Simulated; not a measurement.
A (001) slab of Ca₄Sb₂O (I4/mmm (No. 139)), 10 planes, outer planes Ca (top) and Ca (bottom), with 14 atoms (Ca8Sb4O2) in a surface cell of A = 22.102 Å², as cut from the bulk:

```xyz
14
Lattice="4.7012 0.0000 0.0000 0.0000 4.7012 0.0000 0.0000 0.0000 28.6027" Properties=species:S:1:pos:R:3 pbc="T T T"
Ca    0.0000    0.0000    7.5000
Sb    2.3506    2.3506    7.9242
Ca    0.0000    2.3506   10.2080
Ca    2.3506    0.0000   10.2080
O     0.0000    0.0000   10.2080
Sb    2.3506    2.3506   12.4919
Ca    0.0000    0.0000   12.9161
Ca    2.3506    2.3506   15.6867
Sb    0.0000    0.0000   16.1109
Ca    2.3506    0.0000   18.3947
Ca    0.0000    2.3506   18.3947
O     2.3506    2.3506   18.3947
Sb    0.0000    0.0000   20.6785
Ca    2.3506    2.3506   21.1027
```

Computed with DFT PBE, scalar-relativistic, plane waves, PAW. Settings: cutoff 420 eV, Γ-centred mesh 6×6×1 on the computed 14-atom cell, Gaussian smearing of 0.05 eV; no spin polarisation. The cell repeats along c with a dipole correction in the vacuum.

Against the same 14 atoms in the bulk, the slab as cut lies 1.233 eV higher and the relaxed slab 1.123 eV higher.

Task: Work out the surface energy before and after relaxation.

Result: The slab has two faces, so γ = (E_slab − N·E_bulk)/(2A), the mean of both. As cut: 1.233/(2 × 22.102) = 0.0279 eV/Å², and 1 eV/Å² = 16.02 J/m², so γ = 0.45 J/m². Relaxed: 1.123/(2 × 22.102) = 0.0254 eV/Å² = 0.41 J/m². Relaxation recovers 9 % of the cost of cutting.

Task: What is the ideal work of this cut, per area?

Result: Griffith's ideal work is 2γ: 0.89 J/m² if the new faces stay rigid, 0.81 J/m² if they relax. Other cuts parallel to this plane can cost less. One thickness was run, 10 planes, so γ can still shift with it.

Wall times, where recorded: PBE cell relaxation (7 atoms), 44 s on 4 threads; PBE single point (2 runs, 7 to 14 atoms), 38 to 78 s each on one thread; PBE relaxation (14 atoms), 7.7 min on one thread. They ran on Arm Neoverse V1 or Intel Xeon Platinum 8488C (Sapphire Rapids), where recorded. The times give a sense of scale, and aren't a controlled comparison. Some hosts were shared, so the times are rough. The program was a development build.
